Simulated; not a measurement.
## A vibration from a frozen displacement in SiO$_{2}$

Computed with DFT r2SCAN, scalar-relativistic, plane waves, PAW. Cutoff 500 eV, Γ-centred 6×6×8 k-points, Gaussian smearing of 0.05 eV. No spin polarisation. Energies are free energies at this smearing, counted from the undisturbed cell; pressure is positive in compression.

Zero of the scan (relaxed at this level; this rutile-type form isn't the usual structure):

```
CELL_PARAMETERS angstrom
4.18541 0.00000 0.00000
0.00000 4.18541 0.00000
0.00000 0.00000 2.66874
ATOMIC_POSITIONS crystal
Si 0.50000 0.50000 0.50000
Si 0.00000 0.00000 0.00000
O 0.69389 0.69389 0.00000
O 0.19389 0.80611 0.50000
O 0.30611 0.30611 0.00000
O 0.80611 0.19389 0.50000
```

Atom 1 (Si) is moved by x along the Cartesian unit vector (0.000, 0.000, 1.000); the cell and all other atoms stay fixed. The cell's volume is 46.75 Å³; the moved atoms weigh 28.085 u together and the others 92.081 u. Some rows repeat others by symmetry and weren't run.

```csv
x (Å),ΔE (meV/cell),total force on the moved atoms along the move (eV/Å),pressure (GPa)
-0.3000,1127.42,8.0058,13.2445
-0.2500,767.18,6.4265,9.1347
-0.2000,482.61,4.9761,5.8079
-0.1500,267.76,3.6340,3.2460
-0.1000,117.82,2.3754,1.4312
-0.0500,29.28,1.1734,0.3490
0.0000,0.00,0.0000,-0.0108
0.0500,29.28,-1.1734,0.3490
0.1000,117.82,-2.3754,1.4312
0.1500,267.76,-3.6340,3.2460
0.2000,482.61,-4.9761,5.8079
0.2500,767.18,-6.4265,9.1347
0.3000,1127.42,-8.0058,13.2445
```

**Question.** What frequency belongs to this motion?

**Answer.** The force constant is k = −dF/dx = 23.468 eV/Å², from the parabola through x = -0.0500, 0 and 0.0500. In every cell the moved atoms swing against the rest, so the mass is μ = m₁m₂/(m₁ + m₂) = 21.521 u, and ν̃ = 521.5 cm⁻¹ × √(|k|/μ) = 545 cm⁻¹. The pattern needn't be a normal mode: ν̃² is then a weighted mean of the squared nonzero frequencies at the zone centre of this cell, taken without macroscopic field, so it lies between the lowest and the highest of them.

**Question.** How far does the harmonic law reach?

**Answer.** At x = -0.300 Å, kx²/2 = 1056.06 meV against the computed 1127.42 meV (+6.8 %): the well is still close to harmonic there.

**Question.** The pressure changes with x². What does that say about the frequency under compression?

**Answer.** With E = k(V)x²/2, k ∝ V^(−2γ) and x scaling with the cell as V^(1/3), P − P0 = −∂E/∂V = (2γ − 2/3) ΔE/V. At x = 0.1000 Å, V(P − P0) = 46.75 × 1.44200 / 160.2 eV = 420.76 meV and ΔE = 117.82 meV, so γ = 1/3 + V(P − P0)/(2ΔE) = 2.12. This is the Grüneisen parameter of the motion under uniform scaling of the cell: shrinking the cell evenly by 1 % in volume raises the frequency by about 2.12 %.

Time and hardware: 7 of the runs behind this (r2SCAN single point; inputs of 6 atoms) took 4.7 to 9.5 s of wall time each (median 7.1 s), on 1 to 2 threads of Intel Xeon 6975P-C (Granite Rapids) or virtual AMD Turin (Zen 5). Launch command of the longest: `dft run input.yaml --threads 1 --pin off --max-ram 2560MiB --backend cpu --events-out ev --progress --plain --runs-dir out`. The hosts were shared with other jobs. The program was a development build.
